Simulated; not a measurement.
# SnP (I4mm): a single-point run

Aim: a sound single-point run of SnP (I4mm). The structure is shown as the input types it.

Method: DFT PBE, scalar-relativistic, plane waves, PAW.

2 further runs of the same task are left out: 2 that didn't finish. Runs told in other sessions of the task aren't counted.

### 1 The system as given

The structure is tetragonal, space group I4mm (No. 107). Conventional cell: a = 3.865 Å, b = 3.865 Å, c = 6.090 Å, α = 90.00°, β = 90.00°, γ = 90.00°. Sn (site symmetry 4mm) has 5 P at 2.64 to 2.76 Å in its first shell of neighbours. P (site symmetry 4mm) is surrounded by 5 Sn at 2.64 to 2.76 Å.

Structure file:

```cif
data_structure
_symmetry_space_group_name_H-M 'I4mm'
_symmetry_Int_Tables_number 107
_cell_length_a 3.8654
_cell_length_b 3.8654
_cell_length_c 6.0902
_cell_angle_alpha 90.000
_cell_angle_beta 90.000
_cell_angle_gamma 90.000
_cell_volume 91.00
loop_
_atom_site_label
_atom_site_type_symbol
_atom_site_symmetry_multiplicity
_atom_site_Wyckoff_symbol
_atom_site_fract_x
_atom_site_fract_y
_atom_site_fract_z
_atom_site_occupancy
Sn1 Sn 2 a 0.50000 0.50000 0.49763 1
P1 P 2 a 0.00000 0.00000 0.43037 1
```

### 2 The calculation

input.yaml reads:

```yaml
crystal:
  lattice:
    - [-1.932694202, 1.932694202, 3.0451007775]
    - [1.932694202, -1.932694202, 3.0451007775]
    - [1.932694202, 1.932694202, -3.0451007775]
  atoms:
    - { symbol: Sn, position: [-0.0023678849, -0.0023678849, 0.0] }
    - { symbol: P, position: [0.4303678849, 0.4303678849, 0.0] }
basis:
  ecutwfc: 420
  ecutrho_ratio: 4
kpoints:
  mp_grid: { grid: [1, 1, 1] }
hamiltonian:
  xc: pbe
scf:
  occupations: { method: gaussian, width: 0.05 }
  max_iter: 75
output:
  forces: true
  stress: true
```

On the command line:

```console
$ dft run input.yaml --threads 2 --pin off --max-ram 2662MiB --backend cpu --events-out ev --progress --plain --runs-dir out
```

The program printed (excerpt; [...] marks lines left out):

```text
Warning: RAYON_NUM_THREADS=2 ignored (pool sized by the plan → 2); use --threads N
[...]
Pseudopotentials: kind: paw
Pseudopotential: Sn, paw, valence charge 14, recommended cutoff 420 eV (normal), Sn.paw
Pseudopotential: P, paw, valence charge 5, recommended cutoff 420 eV (normal), P.paw
Functional definition: PBE
[...]
Crystal: 2 atoms, lattice volume = 45.498 Å³
Basis set: ecut = 420 eV, 911 PW (Γ), exchange–correlation on 60×60×60 points (8 copies of the dense FFT grid, shifted against one another)
Bands: 14, of which v1, the nominal top of the filled ones, is band 10 counted from 1 (9 counted from 0)
Symmetry: 8 space group operations
Space group: I4mm (ITA 107), of the structure as read, at distance tolerance 3.6e-5 Å
k-points: 1
[...]
SCF iter   1: F=—  HF=-6768.669957 eV  |F-HF|=—  |Δ(HF+E_count)|=         —  Δρ=6.47e-2  dr2=3.07e0  ethr=1.77e-3  ⟨swp⟩=7.0  Hψ=91  notcnv=0
[...]
SCF iter  12: F=-6767.695108 eV  HF=-6767.695108 eV  |F-HF|=1.27e-8  |Δ(HF+E_count)|=   1.58e-9  Δρ=6.17e-6  dr2=2.32e-8  ethr=5.26e-10  ⟨swp⟩=5.0  Hψ=46  notcnv=0
[...]
SCF converged after 12 iterations
Free energy (F): -6767.695108 eV
[...]
E sigma→0 (E₀):  -6767.673744 eV
Entropy (-TS):   -0.042728 eV (-21.364 meV/atom)
Fermi energy:    9.322421 eV
[...]
--- Forces (eV/Å), atoms counted from 1 ---
  atom   1  Sn    -0.00000000    -0.00000000    -3.34231695
  atom   2  P     -0.00000000     0.00000000     3.34213237
[...]
--- Stress (GPa, compression-positive) ---
       73.752455      -0.000000       0.000000
       -0.000000      73.752455       0.000000
        0.000000       0.000000      78.539675
  P = ⅓ Tr σ = 75.3482 GPa (753.482 kbar)
```

Wall time 0.34 s (2 threads of Arm Neoverse V2, shared host); peak memory 0.27 GiB.

### 3 A second look at the input

This run ends as converged. It gives a pressure of 75 GPa and a largest force of 3.3 eV/Å, which is large; a structure far from rest gives such values too, whatever the setting.

Look at the input: kpoints.mp_grid.grid is [1, 1, 1]. One k-point can't sample the Brillouin zone of so small a cell.

Run again and compare: set kpoints.mp_grid.grid to [12, 12, 12].

### 4 A check with that setting changed

Besides the cure, the input differs in scf.max_iter, kpoints.band_path, scf.n_extra_bands, output requests.

Changes to input.yaml since step 2:

```diff
@@ -12,3 +12,10 @@
 kpoints:
-  mp_grid: { grid: [1, 1, 1] }
+  mp_grid: { grid: [12, 12, 12] }
+  band_path:
+    path:
+      - [[0.0, 0.0, 0.0], [0.0, 0.0, 0.5], [0.25, 0.25, 0.25], [0.0, 0.5, 0.0], [0.0, 0.0, 0.0], [0.5, 0.5, -0.5], [0.35070776, 0.64929224, -0.35070776]]
+      - [[-0.35070776, 0.35070776, 0.35070776], [0.0, 0.0, 0.0]]
+      - [[0.0, 0.0, 0.5], [-0.20141553, 0.20141553, 0.5]]
+      - [[0.5, 0.5, -0.20141553], [0.5, 0.5, -0.5]]
+    npoints: 14
 hamiltonian:
@@ -17,3 +24,3 @@
   occupations: { method: gaussian, width: 0.05 }
-  max_iter: 75
+  n_extra_bands: 11
 output:
@@ -21 +28,9 @@
   stress: true
+  eigenvalues: true
+  populations: true
+  dos: { projected: true, de: 0.02, nscf_kmesh: { grid: [18, 18, 18] } }
+  bader: true
+  write_density: true
+  write_potential: true
+  elf: true
+  volumetric_format: npy
```

On the command line:

```console
$ dft run input.yaml --threads 2 --pin off --max-ram 2662MiB --backend cpu --events-out ev --progress --plain --runs-dir out
```

From the output:

```text
[...]
Basis set: ecut = 420 eV, 911 PW (Γ), exchange–correlation on 60×60×60 points (8 copies of the dense FFT grid, shifted against one another)
[...]
k-points: 163 of 1728 (time reversal used)
[...]
SCF iter   1: F=—  HF=-6779.939034 eV  |F-HF|=—  |Δ(HF+E_count)|=         —  Δρ=1.76e-3  dr2=1.63e-3  ethr=1.77e-3  ⟨swp⟩=6.3  Hψ=20107  notcnv=0  defer=106
preconditioner: auto → Kerker (q_TF=auto, 2.359 Å⁻¹)  [metal: Δε(μ)=0.044 eV  Ē_g=23.453 eV  σ=0.050 eV  W_gap=0.46  n_scr=14 (ndim 8)  ℏωp=24.0 eV  f_vac=0.000  D(μ)=0.76/eV (n_scr^D=0)]
SCF iter   2: F=—  HF=-6779.938205 eV  |F-HF|=—  |Δ(HF+E_count)|=   8.29e-4  Δρ=8.81e-4  dr2=3.71e-4  ethr=8.56e-6  ⟨swp⟩=2.3  Hψ=6522  notcnv=0  defer=545
[...]
SCF iter   5: F=—  HF=-6779.938171 eV  |F-HF|=—  |Δ(HF+E_count)|=   2.56e-7  Δρ=2.00e-5  dr2=1.88e-7  ethr=3.03e-8  ⟨swp⟩=2.0  Hψ=3985  notcnv=0  defer=545
SCF iter   6: F=-6779.938171 eV  HF=-6779.938171 eV  |F-HF|=1.09e-8  |Δ(HF+E_count)|=   1.37e-7  Δρ=8.07e-6  dr2=2.39e-8  ethr=5.26e-10  ⟨swp⟩=14.5  Hψ=24760  notcnv=0
[...]
SCF converged after 6 iterations
Free energy (F): -6779.938171 eV
[...]
E sigma→0 (E₀):  -6779.937682 eV
[...]
Fermi energy:    9.502497 eV
[...]
  P = ⅓ Tr σ = 0.0031 GPa (0.031 kbar)
[...]
```

Run time: 30 s. Hardware: 2 threads of Arm Neoverse V2, shared host; peak memory 0.52 GiB.

The maps below are laid out on this run's own conventional cell (a, b, c = 3.865, 3.865, 6.090 Å).

Density in a lattice plane of the grid's cell (edges 3.87 and 6.09 Å, at 0.000 of the third edge), which holds Sn and P.

Ten even steps from ' ' (0.03 e/Å³) to '@' (16.62 e/Å³):
```
**==::                      ::==
::..                          ..
                                
                                
                                
                                
                                
                                
                                
                                
                                
                                
                                
                                
                                
                                
                                
....                          ..
**==::                      ::==
@@##--..                  ..--##
```
Columns run along the first of these edges and rows up along the second, over one cell in 16 and 20 even steps from the bottom left corner. Atoms in the plane (fractional): Sn at (0.00, 1.00), P at (0.00, 0.43).

ELF in the same plane.

Values, 12 rows by 8 columns:
```
0.08 0.23 0.31 0.21 0.09 0.21 0.31 0.23
0.36 0.35 0.31 0.12 0.06 0.12 0.31 0.35
0.24 0.20 0.10 0.04 0.03 0.04 0.10 0.20
0.41 0.32 0.15 0.05 0.03 0.05 0.15 0.32
0.83 0.79 0.57 0.17 0.06 0.17 0.57 0.79
0.21 0.70 0.78 0.32 0.10 0.32 0.78 0.70
0.01 0.33 0.76 0.33 0.09 0.33 0.76 0.33
0.67 0.77 0.66 0.22 0.06 0.22 0.66 0.77
0.85 0.76 0.45 0.11 0.03 0.11 0.45 0.76
0.33 0.33 0.27 0.09 0.03 0.09 0.27 0.33
0.09 0.23 0.28 0.16 0.06 0.16 0.28 0.23
0.00 0.07 0.31 0.22 0.10 0.22 0.31 0.07
```
Columns run along the first of these edges and rows up along the second, over one cell in 8 and 12 even steps from the bottom left corner. Atoms in the plane (fractional): Sn at (0.00, 1.00), P at (0.00, 0.43).

Both are smooth fields of the valence electrons: close to the nuclei they are not physical.

Maxima of ELF outside the ion cores: 0.89 on the P–Sn line, 0.9 Å from P; 0.86 in the shell around P, 0.9 Å from P.

```
       run     ending  energy change  pressure (GPa)  gap (eV)  force (eV/Å)  cycles    time
 first try  converged  +6.12 eV/atom            75.3      0.00          3.34      12  0.34 s
second try  converged              0             0.0      0.00          0.00       6    30 s
```

### 5 What came out

| quantity | value |
| --- | --- |
| first try | converged, 12 SCF cycles |
| fault in the input | one k-point |
| second try | converged, 6 SCF cycles |
| energy (zero set by the potentials) | -6779.9382 eV |
| pressure | 0.00 GPa |
| gap on the mesh | none (metal on this mesh) |
| largest force | 0.001 eV/Å |

Both runs converge, but the first lies +6.12 eV/atom from the second; in the second, the pressure goes from 75.3 to 0.0 GPa, the largest force goes from 3.34 to 0.00 eV/Å. The second, on usual settings, is the one to trust of the two, though its own convergence isn't tested here.
